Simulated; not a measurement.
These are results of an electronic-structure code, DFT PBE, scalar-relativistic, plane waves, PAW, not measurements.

Plane waves to 420 eV, a k mesh through Γ of 9×9×4 on the computed 3-atom cell and Gaussian smearing (0.02 eV); no spin polarisation.

Structure with the computed forces (eV/Å) in the last three columns:

```xyz
3
Lattice="3.8921 0.0000 0.0000 -1.9461 3.3707 0.0000 0.0000 0.0000 6.4889" Properties=species:S:1:pos:R:3:forces:R:3 pbc="T T T" pressure_GPa=-4.66
Mg    0.0000    0.0000    0.0000    0.0000    0.0000    0.0000
Br    0.0000    2.2471    1.9396    0.0000    0.0000   -2.1920
Br    1.9461    1.1236    4.5493    0.0000    0.0000    2.1920
```

Stress tensor (GPa, compression positive):

```
-2.16  0.00  0.00
 0.00 -2.16  0.00
 0.00  0.00 -9.65
```

 The cell holds layers, chains or molecules, and where no dispersion correction was added their binding is poorly described.

Timing: the PBE single point behind this (3 atoms in its input) took 3.9 s (wall time) on one thread (processor not recorded). The program was a development build.
